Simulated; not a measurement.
## Relaxed lattice of Zr3Si2 against the dispersion correction

Method: plane-wave DFT with PAW (420 eV, 500 eV for r²SCAN). Each run relaxes cell and atoms to zero pressure from this start:

```yaml
crystal:
  lattice:
    - [7.10277, 0.00000, 0.00000]
    - [0.00000, 7.10277, 0.00000]
    - [0.00000, 0.00000, 3.71374]
  atoms:
    - { symbol: Zr, position: [0.17407, 0.67407, 0.50000] }
    - { symbol: Zr, position: [0.82593, 0.32593, 0.50000] }
    - { symbol: Zr, position: [0.32593, 0.17407, 0.50000] }
    - { symbol: Zr, position: [0.67407, 0.82593, 0.50000] }
    - { symbol: Zr, position: [0.00000, 0.00000, 0.00000] }
    - { symbol: Zr, position: [0.50000, 0.50000, 0.00000] }
    - { symbol: Si, position: [0.62185, 0.12185, 0.00000] }
    - { symbol: Si, position: [0.37815, 0.87815, 0.00000] }
    - { symbol: Si, position: [0.87815, 0.62185, 0.00000] }
    - { symbol: Si, position: [0.12185, 0.37815, 0.00000] }
```

```
Γ-centred k-mesh : 6×6×10
occupation rule  : Gaussian smearing, 0.1 eV
spin treatment   : unpolarised
```

Lengths are those of the conventional cell, space group P4/mbm.

```tsv
dispersion correction	a (Å)	c (Å)	volume (Å³/atom)	gap on mesh (eV)
PBE, none	7.121	3.695	18.74	metal
PBE, D3(BJ)	7.052	3.638	18.09	metal
PBE, D3(BJ)+ATM	7.063	3.647	18.19	metal
PBE, D4	7.085	3.662	18.38	metal
r2SCAN, none	7.108	3.705	18.72	metal
r2SCAN, rVV10	7.098	3.692	18.60	metal
```

Cost: 6 runs of about 58 core-minutes in all, on Intel Xeon Processor @ 2.50GHz (Skylake/Cascade Lake) (shared hosts).